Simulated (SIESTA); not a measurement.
TlCl:

```
Tl Cl
1.0
     3.83400    0.00000    0.00000
     0.00000    3.83400    0.00000
     0.00000    0.00000    3.83400
Tl Cl
1 1
Direct
  0.00000 0.00000 0.00000
  0.50000 0.50000 0.50000
```

Base run:

| Quantity | Value |
| --- | --- |
| Program | SIESTA 5.4.2 |
| Functional | revPBE |
| Potentials or basis | PseudoDojo 0.4 standard (PBE files) |
| Basis | DZP (energy shift 0.003 Ry; two zetas on semicore shells) |
| Grid cutoff | 800 Ry |
| Energy shift | 0.003 Ry |
| k mesh | 7 × 7 × 7 |
| Occupations | fermi-dirac, width 0.05 eV |
| Spin | no spin polarisation |

Its results: pressure 2.8 GPa.

Q: After a change of settings the same cell gave: pressure -1.5 GPa. Which change was it?
A. functional from revPBE to WC; potentials or basis from PseudoDojo 0.4 standard (PBE files) to PseudoDojo 0.4 standard (PBEsol files)
B. functional from revPBE to PW91
C. functional from revPBE to RPBE
D. functional from revPBE to BLYP

A: A.

Caveats: the potentials were made for another functional, which shifts forces and pressure; the basis of atomic orbitals isn't converged, which shifts pressures, moduli and gaps.

Runs at the PBE level aren't shown here.

Run times: 8 timed runs behind this (inputs of 2 atoms) took 54 to 57 s of wall time each (median 56 s), on one thread of Arm Neoverse V2. Among them: BLYP band structure, 56 s; PBEsol band structure, 56 s; revPBE band structure, 56 s; PW91 band structure, 56 s. Each time covers all that its run computed. The hosts were shared with other jobs, which can slow a run.
